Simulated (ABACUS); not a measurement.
# Ti2O (P-3m1) in ABACUS: notebook

The runs below take Ti2O through single point, with PBE.

Everything below comes from runs of ABACUS 3.10.1. Logs are shortened: lines on timing, memory, paths and dates and some standing lists are left out, and cuts for length are marked.

## (1) The crystal as given

It takes space group P-3m1 (No. 164, trigonal). Conventional cell: a = 2.919 Å, b = 2.919 Å, c = 4.713 Å, α = 90.00°, β = 90.00°, γ = 120.00°. Ti (site symmetry 3m) has 3 O at 2.14 Å as nearest neighbours. Around O (site symmetry -3m) lie 6 Ti at 2.14 Å.

## (2) Single point, PBE

Contents of INPUT:

```
INPUT_PARAMETERS
suffix              Ti2O
calculation         scf
basis_type          lcao
pseudo_dir          ./
orbital_dir         ./
symmetry            1
dft_functional      pbe
ecutwfc             100
pseudo_rcut         10
nspin               1
nbands              19
ks_solver           genelpa
smearing_method     fd
smearing_sigma      0.00367493
scf_thr             1e-07
scf_nmax            100
mixing_type         broyden
mixing_beta         0.7
cal_force           1
cal_stress          1
out_mul             1
out_chg             1
out_pot             2
out_elf             1
```

Contents of STRU:

```
ATOMIC_SPECIES
Ti 47.8670 Ti.upf
O 15.9990 O.upf

NUMERICAL_ORBITAL
Ti_confined-atom_7au_3s2p2d1f.orb
O_confined-atom_6au_2s2p1d.orb

LATTICE_CONSTANT
1.8897261246

LATTICE_VECTORS
2.9194000000 0.0000000000 0.0000000000
-1.4597000000 2.5282745638 0.0000000000
0.0000000000 0.0000000000 4.7130000000

ATOMIC_POSITIONS
Direct

Ti
0.0
2
0.3333333333 0.6666666667 0.7212600000 1 1 1
0.6666666667 0.3333333333 0.2787400000 1 1 1

O
0.0
1
0.0000000000 0.0000000000 0.0000000000 1 1 1
```

Contents of KPT:

```
K_POINTS
0
Gamma
10 10 6 0 0 0
```

Potentials or basis: PseudoDojo NC SR 0.4.1 PBE standard, DZP LCAO (the cutoffs set its grid).

Launch:

```sh
$ OMP_NUM_THREADS=1 mpirun -np 4 abacus > log
```

running log:

```text
ABACUS v3.10.1

               Atomic-orbital Based Ab-initio Computation at UStc

 ------------------------------------------------------------------------------------

 READING GENERAL INFORMATION
                           global_out_dir = OUT.Ti2O/
                           global_in_card = INPUT
                               pseudo_dir = ./
                              orbital_dir = ./
                                    DSIZE = 4
                                    GSIZE = 1

 READING UNITCELL INFORMATION
                                    ntype = 2
                  lattice constant (Bohr) = 1.88973
              lattice constant (Angstrom) = 1

 READING ATOM TYPE 1
                               atom label = Ti
                      L=0, number of zeta = 3
                      L=1, number of zeta = 2
                      L=2, number of zeta = 2
                      L=3, number of zeta = 1
             number of atom for this type = 2

 READING ATOM TYPE 2
                               atom label = O
                      L=0, number of zeta = 2
                      L=1, number of zeta = 2
                      L=2, number of zeta = 1
             number of atom for this type = 1

                        TOTAL ATOM NUMBER = 3
DIRECT COORDINATES
    atom                   x                   y                   z     mag                  vx                  vy                  vz
taud_Ti1            0.3333333333        0.6666666667        0.7212600000  0.0000        0.0000000000        0.0000000000        0.0000000000
taud_Ti2            0.6666666667        0.3333333333        0.2787400000  0.0000        0.0000000000        0.0000000000        0.0000000000
taud_O1            0.0000000000        0.0000000000        0.0000000000  0.0000        0.0000000000        0.0000000000        0.0000000000

                          Volume (Bohr^3) = 234.753
                             Volume (A^3) = 34.7868

 Lattice vectors: (Cartesian coordinate: in unit of a_0)
              +2.9194                  +0                  +0
              -1.4597            +2.52827                  +0
                   +0                  +0              +4.713
 Reciprocal vectors: (Cartesian coordinate: in unit of 2 pi/a_0)
            +0.342536           +0.197763                  -0
                   -0           +0.395527                  -0
                   +0                  -0           +0.212179
 The esolver type has been set to : ksdft_lcao

                PAO radial cut off (Bohr) = 10

 Read in pseudopotential file is Ti.upf
                     pseudopotential type = NC
          exchange-correlation functional = PBE
                 nonlocal core correction = 1
                        valence electrons = 12
                                     lmax = 2
                           number of zeta = 4
                     number of projectors = 6
                           L of projector = 0
                           L of projector = 0
                           L of projector = 1
                           L of projector = 1
                           L of projector = 2
                           L of projector = 2
                PAO radial cut off (Bohr) = 10

 Read in pseudopotential file is O.upf
                     pseudopotential type = NC
          exchange-correlation functional = PBE
                 nonlocal core correction = 1
                        valence electrons = 6
                                     lmax = 2
                           number of zeta = 2
                     number of projectors = 5
                           L of projector = 0
                           L of projector = 0
                           L of projector = 1
                           L of projector = 1
                           L of projector = 2
     initial pseudo atomic orbital number = 24

 SETUP THE ELECTRONS NUMBER
            electron number of element Ti = 12
      total electron number of element Ti = 24
             electron number of element O = 6
       total electron number of element O = 6
            AUTOSET number of electrons:  = 30
                           occupied bands = 15
                                   NLOCAL = 65
                                   NBANDS = 19
                                   NBANDS = 19
                                   NLOCAL = 65

%%%%%%%%%%%%%%%%%%%%%%%%%%%%%%%%%%%%%%%%%%%%%%%%%%%%%%%%%%%%%%%%%%%%%%%%%%%%%%%%%%%%%%%%%%%%%%%%%%%%%%%%%%
[... 81 lines left out ...]

 SETUP K-POINTS
                                    nspin = 1
                   Input type of k points = Monkhorst-Pack(Gamma)
                                   nkstot = 600
                       right hand lattice = 1
(for reciprocal lattice: )
                             BRAVAIS TYPE = 4
                     BRAVAIS LATTICE NAME = 04. Hexagonal cell
                                    ibrav = 4
                       right hand lattice = 1
(for k-lattice: )
                             BRAVAIS TYPE = 4
                     BRAVAIS LATTICE NAME = 04. Hexagonal cell
                                    ibrav = 4
                       right hand lattice = 1
                        ROTATION MATRICES = 24
                               nkstot_ibz = 72
K-POINTS REDUCTION ACCORDING TO SYMMETRY
     IBZ    DIRECT_X    DIRECT_Y    DIRECT_Z  WEIGHT  ibz2bz
       1  0.00000000  0.00000000  0.00000000  0.0017       0
       2 -0.10000000  0.10000000  0.00000000  0.0100       1
       3 -0.20000000  0.20000000  0.00000000  0.0100       2
       4 -0.30000000  0.30000000  0.00000000  0.0100       3
       5 -0.40000000  0.40000000  0.00000000  0.0100       4
       6  0.50000000  0.50000000  0.00000000  0.0050       5
[... 22 lines left out ...]
      29  0.40000000  0.50000000  0.16666667  0.0200     115
      30  0.40000000 -0.30000000  0.16666667  0.0200     116
[... 42 further k points ...]

                               nkstot now = 72
[... K-POINTS DIRECT COORDINATES: 72 rows ...]

           k-point number in this process = 72
       minimum distributed K point number = 72
[... stars of the k points ...]

[... K-POINTS CARTESIAN COORDINATES: 72 rows ...]

[... K-POINTS DIRECT COORDINATES: 72 rows ...]

 SETUP PLANE WAVES FOR WAVE FUNCTIONS
     energy cutoff for wavefunc (unit:Ry) = 100
              fft grid for wave functions = [ 36, 36, 60 ]
                    number of plane waves = 5575
                         number of sticks = 253

 PARALLEL PW FOR WAVE FUNCTIONS
     PROC   COLUMNS(POT)             PW
        1             64           1400
        2             63           1391
        3             63           1393
        4             63           1391
 --------------- sum -------------------
        4            253           5575

 SET NONLOCAL PSEUDOPOTENTIAL PROJECTORS
 SET NONLOCAL PSEUDOPOTENTIAL PROJECTORS
 max number of nonlocal projetors among all species is 6

 -------------------------------------------
 SELF-CONSISTENT
 -------------------------------------------

 SETUP SEARCHING RADIUS FOR PROGRAM TO SEARCH ADJACENT ATOMS
                  longest orb rcut (Bohr) = 7
   longest nonlocal projector rcut (Bohr) = 1.7
                     search radius (Bohr) = 17.4
              searching radius is (Bohr)) = 17.4
         searching radius unit is (Bohr)) = 1.89
                         PeriodicBoundary = 1
                        Radius(unit:lat0) = 9.21
                                   glayer = [ 5, 5, 3 ]
                             glayer_minus = [ 4, 4, 2 ]

Find the coordinate range of the input atom(unit:lat0).
                                  min_tau = [ -17.5, -10.1, -9.43 ]
                                  max_tau = [ 19, 11.8, 12.8 ]
                                BoxNumber = [ 9, 9, 5 ]

 SETUP EXTENDED REAL SPACE GRID FOR GRID INTEGRATION
                          real space grid = [ 36, 36, 60 ]
                 big cell numbers in grid = [ 9, 9, 20 ]
             meshcell numbers in big cell = [ 4, 4, 3 ]
                        extended fft grid = [ 14, 14, 16 ]
                dimension of extened grid = [ 38, 38, 53 ]
                            UnitCellTotal = 75
              Atom number in sub-FFT-grid = 3
    Local orbitals number in sub-FFT-grid = 65
                                ParaV.nnr = 54873
                                 init_chg = atomic

 LCAO ALGORITHM --------------- ION=   1  ELEC=   1--------------------------------

 Density error is 0.0881380627719
----------------------------------------------------------
     Energy           Rydberg                 eV
----------------------------------------------------------
 E_KohnSham     -270.5742180442      -3681.3510972950
 E_Harris       -272.9565149632      -3713.7639097215
 E_Fermi        1.2288796124         16.7197648847
----------------------------------------------------------
[... 102 lines left out ...]
 Density error is 1.36050774426e-08
----------------------------------------------------------
     Energy           Rydberg                 eV
----------------------------------------------------------
 E_KohnSham     -270.7161641739      -3683.2823734687
 E_KS(sigma->0) -270.7159020359      -3683.2788068981
 E_Harris       -270.7161640665      -3683.2823720073
 E_band         -17.2415017223       -234.5826654995
 E_one_elec     -67.1059727917       -913.0235997999
 E_Hartree      49.2801676600        670.4910785719
 E_xc           -43.5395861120       -592.3864596853
 E_Ewald        -209.3502486542      -2848.3562594143
 E_entropy(-TS) -0.0005242760        -0.0071331412
 E_descf        0.0000000000         0.0000000000
 E_exx          0.0000000000         0.0000000000
 E_Fermi        1.1883976981         16.1689801837
----------------------------------------------------------

 charge density convergence is achieved
 final etot is -3683.2823735 eV
 EFERMI = 16.168980184 eV
The vacuum level is 14.497300015 eV

 STATE ENERGY(eV) AND OCCUPATIONS    NSPIN == 1
 1/72 kpoint (Cartesian) = 0.0000 0.0000 0.0000 (997 pws)
       1       -40.9732     0.00333333
       2       -40.7910     0.00333333
       3       -17.7208     0.00333333
       4       -16.9409     0.00333333
       5       -16.9409     0.00333333
       6       -16.8323     0.00333333
[... 104 lines left out ...]
       6       -17.1153      0.0100000
[... 11 lines left out ...]
      18        19.1621    1.00439e-28
      19        19.2496    1.74573e-29

[... levels at 66 further k points ...]

 correction force for each atom along direction 1 is 1.74009e-14
 correction force for each atom along direction 2 is -3.52712e-15
 correction force for each atom along direction 3 is 9.63493e-15
------------------------------------------------------------------------------------------
 TOTAL-FORCE (eV/Angstrom)
------------------------------------------------------------------------------------------
                       Ti1         0.0000000000         0.0000000000         1.1538638766
                       Ti2         0.0000000000         0.0000000000        -1.1538638766
                        O1         0.0000000000         0.0000000000         0.0000000000
------------------------------------------------------------------------------------------

----------------------------------------------------------------
 TOTAL-STRESS (KBAR)
----------------------------------------------------------------
       103.8397908279        -0.0000000000         0.0000000000
         0.0000000000       103.8397908286         0.0000000000
        -0.0000000000         0.0000000000       164.6647731922
----------------------------------------------------------------
 TOTAL-PRESSURE: 124.114785 KBAR

 --------------------------------------------
 !FINAL_ETOT_IS -3683.2823734687199249 eV
 --------------------------------------------
```

Wall time 9.6 s (4 MPI ranks of AMD EPYC 7B13 (Zen 3), shared host); peak memory 0.44 GiB.

What came out:

```yaml
Free_energy: -3683.2824 eV
Pressure: 12.4 GPa
Largest_force: 1.154 eV/Å
Band_gap_on_the_k_mesh: none (metal or under the smearing width)
Mulliken_charges: Ti +0.30; O -0.60 e
```

Forces on the atoms (eV/Å):
```
Ti   0.000  0.000  1.154
Ti   0.000  0.000 -1.154
O    0.000  0.000  0.000
```

Stress tensor (GPa, compression positive):
```
10.38  0.00  0.00
 0.00 10.38  0.00
 0.00  0.00 16.47
```

Caveat: the atomic orbitals were generated for these runs and aren't a published set; Mulliken charges move with the basis; the basis of atomic orbitals isn't converged, which shifts pressures, moduli and gaps; semilocal functionals often make such compounds metallic where correlation or magnetic order opens a gap, which also shifts bond lengths; forces of over 1 eV/Å show positions far from the minimum, so gaps and moduli don't describe the material at rest.

## (3) Single point, PBE (atoms moved at random, drawn with an rms of 0.05 Å)

Changes to INPUT since step 2:

```diff
@@ -22,4 +22 @@
 out_mul             1
-out_chg             1
-out_pot             2
-out_elf             1
```

Changes to STRU since step 2:

```diff
@@ -22,4 +22,4 @@
 2
-0.3333333333 0.6666666667 0.7212600000 1 1 1
-0.6666666667 0.3333333333 0.2787400000 1 1 1
+0.3420910000 0.6617090000 0.7291450000 1 1 1
+0.6720700000 0.3432450000 0.2837040000 1 1 1
 
@@ -28,2 +28,2 @@
 1
-0.0000000000 0.0000000000 0.0000000000 1 1 1
+0.0126580000 0.0112720000 0.0012250000 1 1 1
```

KPT is that of step 2.

Potentials or basis: PseudoDojo NC SR 0.4.1 PBE standard, DZP LCAO (the cutoffs set its grid).

Launch:

```sh
$ OMP_NUM_THREADS=1 mpirun -np 4 abacus > log
```

running log:

```text
ABACUS v3.10.1

               Atomic-orbital Based Ab-initio Computation at UStc

 ------------------------------------------------------------------------------------

 READING GENERAL INFORMATION
                           global_out_dir = OUT.Ti2O/
                           global_in_card = INPUT
                               pseudo_dir = ./
[... 8 lines left out ...]

 READING ATOM TYPE 1
                               atom label = Ti
                      L=0, number of zeta = 3
                      L=1, number of zeta = 2
                      L=2, number of zeta = 2
                      L=3, number of zeta = 1
             number of atom for this type = 2

 READING ATOM TYPE 2
                               atom label = O
                      L=0, number of zeta = 2
[... 506 lines left out ...]
       6       -17.1120     0.00333333
[... 11 lines left out ...]
      18        19.1234    6.90414e-29
      19        19.2827    2.85500e-30

[... levels at 298 further k points ...]

 correction force for each atom along direction 1 is -6.35230e-07
 correction force for each atom along direction 2 is -1.29582e-06
 correction force for each atom along direction 3 is 4.60929e-07
------------------------------------------------------------------------------------------
 TOTAL-FORCE (eV/Angstrom)
------------------------------------------------------------------------------------------
                       Ti1        -0.0817283812         0.2193067717         0.8125810295
                       Ti2         0.1119683489        -0.0065596300        -1.1527548310
                        O1        -0.0302399676        -0.2127471418         0.3401738015
------------------------------------------------------------------------------------------

----------------------------------------------------------------
 TOTAL-STRESS (KBAR)
----------------------------------------------------------------
       109.2049177881        -3.1456210250         1.1996731165
        -3.1456210250       104.9493246997        -3.5068669899
         1.1996731165        -3.5068669899       161.7376541041
----------------------------------------------------------------
 TOTAL-PRESSURE: 125.297299 KBAR

 --------------------------------------------
 !FINAL_ETOT_IS -3683.2870491290796053 eV
 --------------------------------------------
```

mulliken.txt:

```text
 0
CALCULATE THE MULLIkEN ANALYSIS FOR EACH ATOM
 Total charge:	30
Decomposed Mulliken populations
0                             Zeta of Ti              Spin 1
[... 73 lines left out ...]

fz^3                                   0              0.0147
fxz^2                                  0              0.0116
fyz^2                                  0              0.0115
fzx^2-zy^2                             0              0.0191
fxyz                                   0              0.0193
fx^3-3*xy^2                            0              0.0071
f3yx^2-y^3                             0              0.0154
SUM OVER M                                            0.0987
SUM OVER M+Zeta                                       0.0987

SUM OVER M+Zeta+L                                    11.7068

Total Charge on atom:                 Ti             11.7068
[... 25 lines left out ...]
SUM OVER M+Zeta+L                                     6.5953

Total Charge on atom:                  O              6.5953
```

Run time: 18 s. Hardware: 4 MPI ranks of AMD EPYC 7B13 (Zen 3), shared host; peak memory 0.52 GiB.

What came out:

```yaml
Free_energy: -3683.2870 eV
Pressure: 12.5 GPa
Largest_force: 1.158 eV/Å
Band_gap_on_the_k_mesh: none (metal or under the smearing width)
Mulliken_charges: Ti +0.30, +0.29; O -0.60 e
```

Forces in eV/Å, atoms in the order of the input:
```
Ti  -0.082  0.219  0.813
Ti   0.112 -0.007 -1.153
O   -0.030 -0.213  0.340
```

Caveat: the atomic orbitals were generated for these runs and aren't a published set; Mulliken charges move with the basis; the basis of atomic orbitals isn't converged, which shifts pressures, moduli and gaps; semilocal functionals often make such compounds metallic where correlation or magnetic order opens a gap, which also shifts bond lengths.
